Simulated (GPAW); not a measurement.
# TePb (Fm-3m) in GPAW: settings compared

One crystal, TePb, is run at these levels: r2SCAN, BLYP+D3, vdW-DF, OLYP+D3(BJ), PBE+D3; tasks: equation of state, band structure.

All numbers are computed with GPAW 26.7.0; they aren't measurements. Logs are shortened: lines on timing, memory, paths and dates and some standing lists are left out, and cuts for length are marked. The log counts tension as positive stress, the text compression.

**The experiment to reproduce.**

From a printed reference work, monograph, for a bulk crystal of TePb at 4.2 K: band gap 0.19 eV (direct).

How close the calculation comes is told below.

## Step 1: The crystal as given

It takes space group Fm-3m (No. 225, cubic). The conventional cell has a = 6.462 Å, b = 6.462 Å, c = 6.462 Å, α = 90.00°, β = 90.00°, γ = 90.00°. Around Pb (site symmetry m-3m) lie 6 Te at 3.23 Å. Te (site symmetry m-3m) is surrounded by 6 Pb at 3.23 Å.

## Step 2: Equation of state, r2SCAN

Input file run.py:

```python
from ase import Atoms
from ase.eos import EquationOfState
from ase.io import Trajectory
from ase.units import GPa
from gpaw import GPAW, PW

atoms = Atoms(['Pb', 'Te'],
              cell=[[0.0, 3.231, 3.231],
                    [3.231, 0.0, 3.231],
                    [3.231, 3.231, 0.0]],
              scaled_positions=[[0.0, 0.0, 0.0],
                                [0.5, 0.5, 0.5]],
              pbc=True)

traj = Trajectory('eos.traj', 'w')
volumes, energies = [], []
for x in [0.94, 0.96, 0.98, 1.0, 1.02, 1.04, 1.06]:
    a = atoms.copy()
    a.set_cell(atoms.cell * x**(1 / 3), scale_atoms=True)
    calc = GPAW(mode=PW(600),
                xc='MGGA_X_R2SCAN+MGGA_C_R2SCAN',
                kpts={'size': (6, 6, 6), 'gamma': True},
                occupations={'name': 'fermi-dirac', 'width': 0.05},
                nbands=19,
                convergence={'density': 1e-05, 'energy': 1e-05},
                maxiter=150,
                txt=f'eos-{x:.2f}.txt')
    a.calc = calc
    energies.append(a.get_potential_energy(force_consistent=True))
    volumes.append(a.get_volume())
    p = -a.get_stress()[:3].mean() / GPa
    calc.write(f'eos-{x:.2f}.gpw')
    traj.write(a)
    print(f'{x:.2f} {volumes[-1]:10.4f} A^3 {energies[-1]:14.6f} eV {p:9.3f} GPa', flush=True)

v0, e0, B = EquationOfState(volumes, energies, eos='birchmurnaghan').fit()
print(f'V0 = {v0:.4f} A^3, E0 = {e0:.6f} eV, B0 = {B / GPa:.2f} GPa')
```

Potentials or basis: GPAW PAW data sets (gpaw-data 1.2.1), pw.

Launch:

```console
> OMP_NUM_THREADS=1 python run.py
```

The program printed:

```text
__  _  _
 | _ |_)|_||  |
 |__||  | ||/\| - 26.7.0

Input parameters:
  mode=PW(ecut=600.0),
  convergence={'density': 1e-05, 'energy': 1e-05},
  kpts=MonkhorstPack(size=(6, 6, 6), gamma=True),
  maxiter=150,
  nbands=19,
  occupations=Occupations(name='fermi-dirac', width=0.05),
  xc=XC(name='MGGA_X_R2SCAN+MGGA_C_R2SCAN')

Diagonalizing LCAO Hamiltonian
Converting LCAO to pw mode

                 Te

       Pb

Atoms  # Å, Bohr magnetons
|   | symbol |        x |        y |        z |    initial magnetic moments |
|---|--------|----------|----------|----------|-----------------------------|
| 0 |     Pb | 0.000000 | 0.000000 | 0.000000 | ( 0.0000,  0.0000,  0.0000) |
| 1 |     Te | 3.187332 | 3.187332 | 3.187332 | ( 0.0000,  0.0000,  0.0000) |

Unit cell  # Å
| periodic |        x |        y |        z |  lengths |    angles |
|----------|----------|----------|----------|----------|-----------|
|      yes | 0.000000 | 3.187332 | 3.187332 | 4.507569 | 60.000000 |
|      yes | 3.187332 | 0.000000 | 3.187332 | 4.507569 | 60.000000 |
|      yes | 3.187332 | 3.187332 | 0.000000 | 4.507569 | 60.000000 |

Number of symmetries: 48
Symmetry operations  # r_c * U_cc + t_c -> r_c
|    | kind |            matrix            |
|----|------|------------------------------|
|  0 |  σ   |  1, 0, 0,  1, 0,-1,  1,-1, 0 |
|  1 |  C2  |  1, 0, 0,  1,-1, 0,  1, 0,-1 |
|  2 |  E   |  1, 0, 0,  0, 1, 0,  0, 0, 1 |
|  3 |  σ   |  1, 0, 0,  0, 0, 1,  0, 1, 0 |
|  4 |  C4  |  1, 0,-1,  1, 0, 0,  1,-1, 0 |
|  5 |  S6  |  1, 0,-1,  1,-1, 0,  1, 0, 0 |
|  6 |  σ   |  1, 0,-1,  0, 1,-1,  0, 0,-1 |
|  7 |  C3  |  1, 0,-1,  0, 0,-1,  0, 1,-1 |
|  8 |  S6  |  1,-1, 0,  1, 0, 0,  1, 0,-1 |
|  9 |  C4  |  1,-1, 0,  1, 0,-1,  1, 0, 0 |
| 10 |  C3  |  1,-1, 0,  0,-1, 1,  0,-1, 0 |
| 11 |  σ   |  1,-1, 0,  0,-1, 0,  0,-1, 1 |
| 12 |  σ   |  0, 1, 0,  1, 0, 0,  0, 0, 1 |
| 13 |  C4  |  0, 1, 0,  0, 1,-1, -1, 1, 0 |
| 14 |  C3  |  0, 1, 0,  0, 0, 1,  1, 0, 0 |
| 15 |  S6  |  0, 1, 0, -1, 1, 0,  0, 1,-1 |
| 16 |  C2  |  0, 1,-1,  1, 0,-1,  0, 0,-1 |
| 17 |  σ   |  0, 1,-1,  0, 1, 0, -1, 1, 0 |
| 18 |  S4  |  0, 1,-1,  0, 0,-1,  1, 0,-1 |
| 19 |  C4  |  0, 1,-1, -1, 1, 0,  0, 1, 0 |
| 20 |  C3  |  0, 0, 1,  1, 0, 0,  0, 1, 0 |
| 21 |  σ   |  0, 0, 1,  0, 1, 0,  1, 0, 0 |
| 22 |  S6  |  0, 0, 1,  0,-1, 1, -1, 0, 1 |
| 23 |  C4  |  0, 0, 1, -1, 0, 1,  0,-1, 1 |
| 24 |  S4  |  0, 0,-1,  1, 0,-1,  0, 1,-1 |
| 25 |  C3  |  0, 0,-1,  0, 1,-1,  1, 0,-1 |
| 26 |  C2  |  0, 0,-1,  0,-1, 0, -1, 0, 0 |
| 27 |  S6  |  0, 0,-1, -1, 0, 0,  0,-1, 0 |
| 28 |  S4  |  0,-1, 1,  1,-1, 0,  0,-1, 0 |
| 29 |  C4  |  0,-1, 1,  0, 0, 1, -1, 0, 1 |
| 30 |  C2  |  0,-1, 1,  0,-1, 0,  1,-1, 0 |
| 31 |  σ   |  0,-1, 1, -1, 0, 1,  0, 0, 1 |
| 32 |  C3  |  0,-1, 0,  1,-1, 0,  0,-1, 1 |
| 33 |  S6  |  0,-1, 0,  0, 0,-1, -1, 0, 0 |
| 34 |  S4  |  0,-1, 0,  0,-1, 1,  1,-1, 0 |
| 35 |  C2  |  0,-1, 0, -1, 0, 0,  0, 0,-1 |
| 36 |  C2  | -1, 1, 0,  0, 1, 0,  0, 1,-1 |
| 37 |  S6  | -1, 1, 0,  0, 1,-1,  0, 1, 0 |
| 38 |  S4  | -1, 1, 0, -1, 0, 1, -1, 0, 0 |
| 39 |  C3  | -1, 1, 0, -1, 0, 0, -1, 0, 1 |
| 40 |  S6  | -1, 0, 1,  0, 0, 1,  0,-1, 1 |
| 41 |  C2  | -1, 0, 1,  0,-1, 1,  0, 0, 1 |
| 42 |  C3  | -1, 0, 1, -1, 1, 0, -1, 0, 0 |
| 43 |  S4  | -1, 0, 1, -1, 0, 0, -1, 1, 0 |
| 44 |  C2  | -1, 0, 0,  0, 0,-1,  0,-1, 0 |
| 45 |  i   | -1, 0, 0,  0,-1, 0,  0, 0,-1 |
| 46 |  σ   | -1, 0, 0, -1, 1, 0, -1, 0, 1 |
| 47 |  C2  | -1, 0, 0, -1, 0, 1, -1, 1, 0 |

BZ-sampling:
  Number of BZ points: 216
  Number of IBZ points: 16

  Monkhorst-Pack size: [6, 6, 6]
  Monkhorst-Pack shift: [0.08333333333333333, 0.08333333333333333, 0.08333333333333333]

K-points  # in reciprocal-cell coordinates
|     |                                coordinates |     weight |
|-----|--------------------------------------------|------------|
|   0 | (  0.00000000,   0.00000000,   0.00000000) | 0.00462963 |
|   1 | (  0.16666667,   0.16666667,   0.00000000) | 0.02777778 |
|   2 | (  0.16666667,   0.16666667,   0.16666667) | 0.03703704 |
|   3 | (  0.33333333,   0.16666667,   0.16666667) | 0.05555556 |
|   4 | (  0.33333333,   0.33333333,  -0.33333333) | 0.05555556 |
|   5 | (  0.33333333,   0.33333333,   0.00000000) | 0.02777778 |
|   6 | (  0.33333333,   0.33333333,   0.16666667) | 0.11111111 |
|   7 | (  0.33333333,   0.33333333,   0.33333333) | 0.03703704 |
|   8 | (  0.50000000,   0.33333333,  -0.33333333) | 0.11111111 |
|   9 | (  0.50000000,   0.33333333,  -0.16666667) | 0.05555556 |
| ... |                                            |            |
|  15 | (  0.50000000,   0.50000000,   0.50000000) | 0.01851852 |

Plane wave coefficients: 2200
Cutoff: 600.0 eV

Spin-components: 1 (collinear spins)
Bands:           19
Projectors:      11
Spin-degeneracy: 2
Datatype:        complex128

Parallelization:
  kpt:    1
  domain: 1
  band:   1

Density:
  Valence electrons: 20.0
  Components: 1
  Grid points: [27 27 27]
  Charge: 0.0  # |e|

Potential:
  Grid points: [27 27 27]

species:
  Pb:
    name:    Lead
    Z:       82.0
    valence: 14
    core:    68
    charge:  0.0  # [|e|]
    compensation charges:
      type: gauss
      rc: 0.38  # [Å]
      lmax: 2
    cutoffs:
      filter: 2.36  # [Å]
      core: 2.43  # [Å]
    projectors
    | kind |    occ | energy [eV] | rcut [Å] |
    |------|--------|-------------|----------|
    |   6s |  2.000 |     -11.969 |    1.259 |
    |   6p |  2.000 |      -3.506 |    1.275 |
    |   5d | 10.000 |     -21.211 |    1.217 |
    |    s |        |      15.243 |    1.259 |
    |    p |        |      23.705 |    1.275 |
    |    d |        |       6.001 |    1.217 |

    Using partial waves for Pb as LCAO basis

  Te:
    name:    Tellurium
    Z:       52.0
    valence: 6
    core:    46
    charge:  0.0  # [|e|]
    compensation charges:
      type: gauss
      rc: 0.36  # [Å]
      lmax: 2
    cutoffs:
      filter: 2.09  # [Å]
      core: 3.17  # [Å]
    projectors
    | kind |    occ | energy [eV] | rcut [Å] |
    |------|--------|-------------|----------|
    |   5s |  2.000 |     -15.089 |    1.180 |
    |   5p |  4.000 |      -5.955 |    1.196 |
    |    s |        |      12.123 |    1.180 |
    |    p |        |      21.256 |    1.196 |
    |    d |        |       0.000 |    1.238 |

    Using partial waves for Te as LCAO basis

Reference energy: -752065.146798  # eV

eigensolver:
  PPCG
  Converge bands: occupied
  niter=2

density mixing:
  MSR1-Mixer
  Pratt-step length: 0.05
  Maximum mixing coefficient: 0.75
  Old densities: 10
  SVD Regularization: 0.005
  Good broyden scale: 1.0
  Trust region scale: 1.0
  Backstep threshold: 4.0
  History deletion threshold: 6.0
  Fourier metric: weight=20.0, sigma=0.015

occupation numbers:
  Fermi-Dirac:
    width: 0.0500  # eV

poisson solver:
  ecut: 4800.0  # eV

xc functional:
  name: MGGA_X_R2SCAN+MGGA_C_R2SCAN with 2 nearest neighbor stencil

convergence criteria:
- Maximum integral of absolute [dens]ity change: 1e-05 electrons / valence electron
- Maximum [total energy] change in last 3 cyles: 1e-05 eV / valence electron
- Maximum integral of absolute [eigenst]ate change: 4e-08 eV^2 / valence electron
maximum number of iterations: 150

SCF iterations
|iter     | |      energy | eigst |  dens |
|---------|-|-------------|-------|-------|
|iter:   1| |  -43.306148 | -0.06 |       |
|iter:   2| |  -39.960837 | -1.01 | -1.40 |
|iter:   3| |-40766.201968 | +3.96 | -1.36 |
|iter:   4| |  -18.860110 | +1.47 | +1.26 |
|iter:   5| |  -39.788387 | +0.75 | -0.58 |
|iter:   6| |  -39.924431 | -1.15 | -1.44 |
|iter:   7| |  -39.921037 | -2.80 | -1.88 |
|iter:   8| |  -39.922493 | -3.50 | -2.08 |
|iter:   9| |  -39.924671 | -3.64 | -2.37 |
|iter:  10| |  -39.926580 | -3.13 | -2.21 |
|iter:  11| |  -39.927053 | -4.24 | -2.54 |
|iter:  12| |  -39.926658 | -4.44 | -2.55 |
|iter:  13| |  -39.926551 | -5.09 | -2.92 |
|iter:  14| |  -39.926564c| -5.91 | -3.51 |
|iter:  15| |  -39.926566c| -6.26 | -3.90 |
|iter:  16| |  -39.926566c| -8.15c| -4.76 |
|iter:  17| |  -39.926566c| -7.99c| -5.23c|

Converged in 17 steps
Energy contributions relative to reference atoms: (reference = -752065.146798)

Energy contributions:
  Kinetic:          27.206693
  Coulomb:         -26.178899
  Zero:             -0.078301
  External:          0.000000
  Xc:              -40.876055
  Entropy:          -0.000006
  Spinorbit:         0.000000
  ----------------------------
  Free energy:     -39.926569
  Extrapolated:    -39.926566

dipole moment: (-26.891305, -26.891305, -26.891305)  # |e|*Ang

Fermi level: 6.602
Eigenvalues  # (at kpt = [0.000, 0.000, 0.000])
| band index |      eig [eV] | occ [0-2] |
|------------|---------------|-----------|
|          0 |       -11.361 |     2.000 |
|        ... |               |           |
|          2 |       -11.339 |     2.000 |
|          3 |       -11.339 |     2.000 |
|          4 |       -11.339 |     2.000 |
|          5 |        -6.758 |     2.000 |
|          6 |         0.663 |     2.000 |
|          7 |         4.420 |     2.000 |
|          8 |         4.420 |     2.000 |
|          9 |         4.420 |     2.000 |
|         10 |        10.477 |     0.000 |
|         11 |        10.477 |     0.000 |
|         12 |        10.477 |     0.000 |
|         13 |        12.209 |     0.000 |
|         14 |        12.209 |     0.000 |
|         15 |        12.209 |     0.000 |
|         16 |        13.802 |     0.000 |
|         17 |        14.522 |     0.000 |
|         18 |        14.575 |     0.000 |

Gap: 0.874 eV
Transition (v -> c):
  (s=0, k=15, n=9, [0.50, 0.50, 0.50]) -> (s=0, k=15, n=10, [0.50, 0.50, 0.50])
No difference between direct/indirect transitions

Stress tensor  # eV/Ang^3
|         x |         y |         z |
|-----------|-----------|-----------|
| -0.021743 |  0.000000 | -0.000000 |
|  0.000000 | -0.021743 |  0.000000 |
| -0.000000 |  0.000000 | -0.021743 |

# Writing to eos-0.96.gpw (mode='')
```

It took 5.7 min on 1 thread of AMD EPYC 9R14 (Zen 4), shared host; peak memory 1 GiB.

What came out:

```yaml
Equilibrium_volume: "34.73 Å³/atom (rough: see the caveat)"
Bulk_modulus: 43 GPa (rough)
```

Energy against volume, from the lowest point:
```csv
volume (Å³/atom),energy (meV/atom)
31.706,40.97
32.380,23.64
33.055,11.36
33.730,3.64
34.404,0.00
35.079,0.02
35.753,3.35
```

Caveat: the PAW data sets were made with another functional, which shifts forces and pressure a little.

## Step 3: Equation of state, BLYP+D3

Input file run.py:

```python
from ase.calculators.mixing import SumCalculator
from ase.eos import EquationOfState
from ase.io import Trajectory
from ase.spacegroup import crystal
from ase.units import GPa
from dftd3.ase import DFTD3
from gpaw import GPAW, PW, setup_paths

setup_paths.insert(0, '.')

# Pb 4a
# Te 4b
atoms = crystal(['Pb', 'Te'],
                basis=[[0.0, 0.0, 0.0],
                       [0.5, 0.0, 0.0]],
                spacegroup=225, setting=1,  # Fm-3m
                cellpar=[6.462, 6.462, 6.462, 90.0, 90.0, 90.0],
                primitive_cell=True)

traj = Trajectory('eos.traj', 'w')
volumes, energies = [], []
for x in [0.94, 0.96, 0.98, 1.0, 1.02, 1.04, 1.06]:
    a = atoms.copy()
    a.set_cell(atoms.cell * x**(1 / 3), scale_atoms=True)
    calc = GPAW(mode=PW(600),
                xc='BLYP',
                kpts={'size': (6, 6, 6), 'gamma': True},
                occupations={'name': 'fermi-dirac', 'width': 0.05},
                nbands=19,
                convergence={'density': 1e-05, 'energy': 1e-05},
                eigensolver='davidson',
                maxiter=150,
                txt=f'eos-{x:.2f}.txt')
    a.calc = SumCalculator([calc, DFTD3(method='blyp', damping='d3zero')])
    energies.append(a.get_potential_energy())
    volumes.append(a.get_volume())
    p = -a.get_stress()[:3].mean() / GPa
    calc.write(f'eos-{x:.2f}.gpw')
    traj.write(a)
    print(f'{x:.2f} {volumes[-1]:10.4f} A^3 {energies[-1]:14.6f} eV {p:9.3f} GPa', flush=True)

v0, e0, B = EquationOfState(volumes, energies, eos='birchmurnaghan').fit()
print(f'V0 = {v0:.4f} A^3, E0 = {e0:.6f} eV, B0 = {B / GPa:.2f} GPa')
```

Potentials or basis: PAW data sets generated in the run's folder for this functional, pw.

Launch:

```console
> gpaw-setup -f BLYP Pb Te
> OMP_NUM_THREADS=1 python run.py
```

It took 56 s on 1 thread of AMD EPYC 9R14 (Zen 4), shared host; peak memory 0.23 GiB.

The run converged. Its results:

| Property | Result |
| --- | --- |
| Equilibrium volume | 36.73 Å³/atom (rough: see the caveat) |
| Bulk modulus | 28 GPa (rough) |

Energy against volume, from the lowest point:
```
volume (Å³/atom)  energy (meV/atom)
          31.706              86.95
          32.380              60.92
          33.055              40.27
          33.730              24.43
          34.404              12.89
          35.079               5.06
          35.753               0.00
```

Caveat: the fit is doubtful: noisy points or a state that changes with volume; the minimum lies near or beyond the end of the volumes run.

## Step 4: Band structure, vdW-DF, spin-orbit coupling, no magnetisation

Input file run.py:

```python
import numpy as np
from ase.dft.bandgap import bandgap
from ase.io import read, write
from gpaw import GPAW, PW
from gpaw.spinorbit import soc_eigenstates

atoms = read('TePb.xyz')

calc = GPAW(mode=PW(600),
            xc={'name': 'vdW-DF', 'backend': 'libvdwxc'},
            kpts={'size': (6, 6, 6), 'gamma': True},
            occupations={'name': 'fermi-dirac', 'width': 0.05},
            nbands=19,
            convergence={'density': 1e-05, 'energy': 1e-05},
            maxiter=150,
            txt='gpaw.txt')
atoms.calc = calc
energy = atoms.get_potential_energy()
forces = atoms.get_forces()
calc.write('gs.gpw')
write('result.traj', atoms)
print(f'Energy: {energy:.6f} eV')
print('Forces (eV/A):')
print(forces.round(4))
print('Fermi level:', round(calc.get_fermi_level(), 4), 'eV')
print(f'Gap: {bandgap(calc)[0]:.4f} eV, direct: {bandgap(calc, direct=True)[0]:.4f} eV')

path = atoms.cell.bandpath('GXWKGLUWLK,UX', npoints=100, eps=1e-4)
bs_calc = calc.fixed_density(kpts=path, symmetry='off', nbands=32,
                             convergence={'bands': 'CBM+6.0', 'eigenstates': 1e-6}, txt='bands.txt')
bs = bs_calc.band_structure()
bs.write('bs.json')
print(f'Gap on the path: {bandgap(bs_calc)[0]:.4f} eV')

soc = soc_eigenstates(bs_calc, theta=0, phi=0)
np.savetxt('soc_bands.dat', soc.eigenvalues(), fmt='%.4f')
mesh = soc_eigenstates('gs.gpw', theta=0, phi=0)
np.savetxt('soc_mesh.dat', mesh.eigenvalues(), fmt='%.4f')
print('Fermi level with spin-orbit coupling:', round(mesh.fermi_level, 4), 'eV')
```

Input file TePb.xyz:

```xyz
2
Lattice="0.0000000000 3.2310000000 3.2310000000 3.2310000000 0.0000000000 3.2310000000 3.2310000000 3.2310000000 0.0000000000" Properties=species:S:1:pos:R:3 pbc="T T T"
Pb     0.0000000000      0.0000000000      0.0000000000
Te     3.2310000000      3.2310000000      3.2310000000
```

Potentials or basis: GPAW PAW data sets (gpaw-data 1.2.1), pw.

Launch:

```console
> OMP_NUM_THREADS=1 python run.py
```

Wall time 62 s (1 thread of AMD EPYC 9R14 (Zen 4), shared host); peak memory 0.42 GiB.

The run converged. Its results:

```yaml
Free_energy: -161.3428 eV
Band_gap_on_the_k_mesh: 0.21 eV, indirect (least direct gap 0.29 eV)
Band_gap_along_the_path: 0.16 eV, indirect (least direct gap 0.27 eV)
```

Levels at the corners of the path, in eV from the valence-band top:
| point | band 17 | band 18 | band 19 | band 20 | band 21 | band 22 | band 23 | band 24 |
| --- | --- | --- | --- | --- | --- | --- | --- | --- |
| Γ | -0.92 | -0.92 | -0.92 | -0.92 | 2.27 | 2.29 | 4.94 | 4.94 |
| X | -3.23 | -3.23 | -2.37 | -2.37 | 3.55 | 3.55 | 4.32 | 4.32 |
| W | -3.72 | -3.72 | -0.33 | -0.33 | 1.53 | 1.53 | 5.36 | 5.36 |
| K | -2.60 | -2.60 | -1.77 | -1.77 | 2.96 | 2.96 | 4.25 | 4.25 |
| Γ | -0.92 | -0.92 | -0.92 | -0.92 | 2.27 | 2.29 | 4.94 | 4.94 |
| L | -0.59 | -0.59 | -0.20 | -0.19 | 0.17 | 0.17 | 1.51 | 1.51 |
| U | -2.60 | -2.60 | -1.77 | -1.77 | 2.96 | 2.96 | 4.25 | 4.25 |
| W | -3.72 | -3.72 | -0.33 | -0.33 | 1.53 | 1.53 | 5.36 | 5.36 |
| L | -0.59 | -0.59 | -0.20 | -0.19 | 0.17 | 0.17 | 1.51 | 1.51 |
| K | -2.60 | -2.60 | -1.77 | -1.77 | 2.96 | 2.96 | 4.25 | 4.25 |
| U | -2.60 | -2.60 | -1.77 | -1.77 | 2.96 | 2.96 | 4.25 | 4.25 |
| X | -3.23 | -3.23 | -2.37 | -2.37 | 3.55 | 3.55 | 4.32 | 4.32 |

Caveat: spin-orbit coupling was added after a scalar SCF, so levels and gaps hold it while energy, forces, pressure and moments don't; this program's spin-orbit splittings come out too wide for heavy elements; the PAW data sets were made with another functional, which shifts forces and pressure a little.

[end of part 1 of 2]
